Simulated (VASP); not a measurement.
CuPd (Skaergaardite):

```
CELL_PARAMETERS angstrom
2.98800 0.00000 0.00000
0.00000 2.98800 0.00000
0.00000 0.00000 2.98800
ATOMIC_POSITIONS crystal
Cu 0.00000 0.00000 0.00000
Pd 0.50000 0.50000 0.50000
```

| Property | Result |
| --- | --- |
| Program | VASP 6.6.1 |
| Task | relaxation of cell and atoms |
| Functional | LDA |
| Potentials or basis | VASP PAW LDA potentials, release 64 (Cu, Pd) |
| Cutoff | 600 eV |
| k mesh | 12 × 12 × 12 |
| Occupations | methfessel-paxton, width 0.1 eV |
| Spin | no spin polarisation |

At the start: pressure -10.0 GPa; volume 13.34 Å³/atom.

**Question.** Where does the relaxation end?

**Answer.** Over 4 steps the energy falls by 24.2 meV/atom and the volume is 12.60 Å³/atom (-5.5 %); space group Pm-3m (No. 221, to 0.05 Å).

Step by step:
| step | energy change (eV) | largest force (eV/Å) | pressure (GPa) | volume (Å³) |
| --- | --- | --- | --- | --- |
| 1 | 0.0000 | 0.0000 | -10.00 | 26.68 |
| 2 | 0.0283 | 0.0000 | 16.13 | 23.59 |
| 3 | -0.0485 | 0.0000 | -0.18 | 25.24 |
| 4 | -0.0485 | 0.0000 | -0.05 | 25.21 |

Final structure:
```yaml
crystal:
  lattice:
    - [2.93213, 0.00000, 0.00000]
    - [0.00000, 2.93213, 0.00000]
    - [0.00000, 0.00000, 2.93213]
  atoms:
    - { symbol: Cu, position: [0.00000, 0.00000, 0.00000] }
    - { symbol: Pd, position: [0.50000, 0.50000, 0.50000] }
```

Time and hardware: the LDA cell relaxation behind this (2 atoms in its input) took 51 s of wall time on one MPI rank of Intel Xeon Platinum 8488C (Sapphire Rapids). The command was `mpirun -np 1 vasp_std > vasp.out`. The host was shared with other jobs, which can slow a run.
